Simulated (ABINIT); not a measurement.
Crystal: Ta2C.

```xyz
3
Lattice="3.1059 0.0000 0.0000 -1.5530 2.6898 0.0000 0.0000 0.0000 4.9464" Properties=species:S:1:pos:R:3 pbc="T T T"
Ta    1.5530    0.8966    3.6999
Ta    0.0000    1.7932    1.2465
C     0.0000    0.0000    0.0000
```

Base run:

| Quantity | Value |
| --- | --- |
| Program | ABINIT 10.8.3 (patched build) |
| Functional | PBEsol |
| Potentials or basis | JTH PAW PBE v2.0 |
| Cutoff | 517 eV |
| k mesh | 8 × 8 × 5 |
| Occupations | fermi-dirac, width 0.05 eV |
| Spin | no spin polarisation |

Its results: band gap on the k mesh none (metal or under the smearing width); pressure -2.9 GPa; largest force 0.098 eV/Å.

Question: The run is repeated on the same cell with these changes: potentials or basis from JTH PAW PBE v2.0 to PseudoDojo NC SR PBEsol v0.4 stringent; cutoff from 517 eV to 1796 eV; valence electrons from 30 to 58. What comes out?

Answer: Band gap on the k mesh none (metal or under the smearing width); pressure -3.4 GPa; largest force 0.069 eV/Å.

Caveats: the PAW data sets were made with another functional, which shifts forces and pressure a little (some runs).

Of two timed runs behind this (PBEsol single point; inputs of 3 atoms), the shorter needed 70 s of wall time and the longer 16 min, on one thread of Intel Xeon Platinum 8259CL (Skylake/Cascade Lake). Launch command: `abinit run.abi > log 2>&1`. The hosts were shared, so the times are rough.
